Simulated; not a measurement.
# MoSeS: the effect of Hubbard term

MoSeS, a slab with vacuum:

```
Mo Se S
1.0
     3.24981    0.00000    0.00000
    -1.62490    2.81442    0.00000
     0.00000    0.00000   22.18204
Mo Se S
2 2 2
Direct
  0.66667 0.33333 0.45028
  0.33333 0.66667 0.15159
  0.33333 0.66667 0.37457
  0.33333 0.66667 0.52594
  0.66667 0.33333 0.22068
  0.66667 0.33333 0.08254
```

Alike in all runs:

| Item | Value |
| --- | --- |
| Program | unnamed code |
| Task | band structure |
| Functional | PBEsol |
| Potentials or basis | built-in PAW |
| Cutoff | 420 eV (not typed: the program's choice for these potentials) |
| k mesh | 9 × 9 × 2 |
| Occupations | fermi-dirac, width 0.05 eV |
| Spin | no spin polarisation |
| Path | [["G", "M", "K", "G", "A", "L", "H", "A"], ["L", "M"], ["K", "H"]] |
| Points for each segment of the path | 14 |
| Hubbard projectors | ortho-atomic (the default) |
| Double counting | fll (the default) |

```csv
Hubbard term,gap on the mesh (eV),largest force (eV/Å)
none,0.70,0.17
Mo d U = 1 eV,0.66,0.18
Mo d U = 2 eV,0.61,0.18
Mo d U = 3 eV,?,?
Mo d U = 4 eV,0.45,0.19
Mo d U = 5 eV,0.33,0.20
Mo d U = 6 eV,0.19,0.21
Mo d U = 8 eV,0.05,0.28
```

Q: What does the run with Hubbard term Mo d U = 3 eV give?

A: gap on the mesh 0.54 eV; largest force 0.18 eV/Å.

Worked out: A parabola through the other rows of the gap on the mesh, of slope -0.0798 eV per eV there, gives 0.51 eV, against the run's 0.54. A parabola through the other rows of the largest force, of slope 0.00713 eV/Å per eV there, gives 0.18 eV/Å, against the run's 0.18.

Caveats: the PAW data sets come from PBE, with cores solved anew for the run's functional, which leaves a small shift of forces and pressure.

Wall time of the runs with 6 atoms in the input: PBEsol+U band structure (7 runs), 53 to 97 s each; PBEsol band structure, 94 s. They ran on 2 threads of Arm Neoverse V2. Launch command: `dft run input.yaml --threads 2 --pin off --max-ram 5632MiB --backend cpu --events-out ev --progress --plain --runs-dir out`. Each time covers all that its run computed. The hosts were shared with other jobs. The program was a development build.
